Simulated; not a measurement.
Relaxing Na₂S

Level of theory: DFT PBE, scalar-relativistic, plane waves, PAW.

The start is a database structure of Na₂S, space group Fm-3m (No. 225).

Input of the last, converged step (default PAW datasets):

```yaml
crystal:
  lattice:
    - [0.0, 3.2836251738, 3.2836251738]
    - [3.2836251738, 0.0, 3.2836251738]
    - [3.2836251738, 3.2836251738, 0.0]
  atoms:
    - { symbol: Na, position: [0.25, 0.25, 0.25] }
    - { symbol: Na, position: [0.75, 0.75, 0.75] }
    - { symbol: S, position: [0.0, 0.0, 0.0] }
basis:
  ecutwfc: 420
kpoints:
  mp_grid: { grid: [8, 8, 8] }
hamiltonian:
  xc: pbe
scf:
  occupations: { method: gaussian, width: 0.02 }
output:
  forces: true
  stress: true
  eigenvalues: true
relax:
  adjacent_minimum: "off"
  f_tol: 0.01
  max_steps: 80
  cell: { stress_tol: 0.05 }
```

Launched as:

```bash
dft run input.yaml --threads 1 --pin off --max-ram 2560MiB --backend cpu --events-out ev --progress --plain --runs-dir out
```

Time: 4.1 s on 1 thread of Arm Neoverse V2, on a shared host, peak memory 0.32 GiB.

End of the output:

```
SCF converged after 5 iterations
Free energy (F): -3878.142970 eV
Harris-Foulkes:  -3878.142970 eV  (|F-HF|=3.50e-11)
Internal energy: -3878.142970 eV  (E = F + TS)
E sigma→0 (E₀):  -3878.142970 eV
Fermi energy:    3.185608 eV
--- Per-component energies (eV) ---
  E_band       = -444.920766
  E_kinetic    = 349.378772
  E_local      = -2829.901361  (includes V_loc(G=0)·N_el)
  E_nonlocal   = 258.660026
  E_hartree    = 1025.305873
  E_xc         = -176.371139
  E_vxc        = -189.294556  (∫ρ·V_xc dr)
  E_paw        = -1126.526717  (= ΣΔE_a)
  E_vpaw       = -84.375455  (= ΣTr[D̂ρ^β])
  E_aug_tail   = -0.000048  (compensation charges beyond the density's cutoff)
  E_ewald      = -1378.688376
  E_smearing   =  0.000000  (= −TS)
  E_closure    =  0.000000  (closes the sum)
  Σ components = -3878.142970   (vs F -3878.142970, Δ=0.00e0)
--- Forces (eV/Å), atoms counted from 1 ---
  atom   1  Na     0.00000000     0.00000000     0.00000000
  atom   2  Na     0.00000000     0.00000000     0.00000000
  atom   3  S      0.00000000     0.00000000     0.00000000
  max |Σ_I F_I| component: 9.25e-18 eV/Å
--- Stress (GPa, compression-positive) ---
        0.010825       0.000000       0.000000
        0.000000       0.010825       0.000000
        0.000000       0.000000       0.010825
  P = ⅓ Tr σ = 0.0108 GPa (0.108 kbar)
--- Relaxed structure (1 steps of the walk, 1 accepted, 1 SCFs on fresh bases) ---
  F+E_penalty+E_count = -3878.14297033 eV   max|allowed force component| = 8.866e-18 eV/Å   (the final SCF, on the basis selected at the relaxed cell)
  cell:  # Å, volume = 70.8094 Å³
    - [0.0, 3.283625, 3.283625]
    - [3.283625, 0.0, 3.283625]
    - [3.283625, 3.283625, 0.0]
  atoms:
    - { symbol: Na, position: [0.25, 0.25, 0.25] }
    - { symbol: Na, position: [0.75, 0.75, 0.75] }
    - { symbol: S, position: [0.0, 0.0, 0.0] }
```

Absolute energies hang on the potentials; compare differences alone.

The result has space group Fm-3m (No. 225). Around Na lie 4 S at 2.84 Å and 6 Na at 3.28 Å; S is coordinated by 8 Na at 2.84 Å.

Against the elements it lies at -1.084 eV/atom. Formation energies are uncorrected and refer to the elements' standard structures at the same level.

A structure relaxed within its symmetry needn't be a true minimum.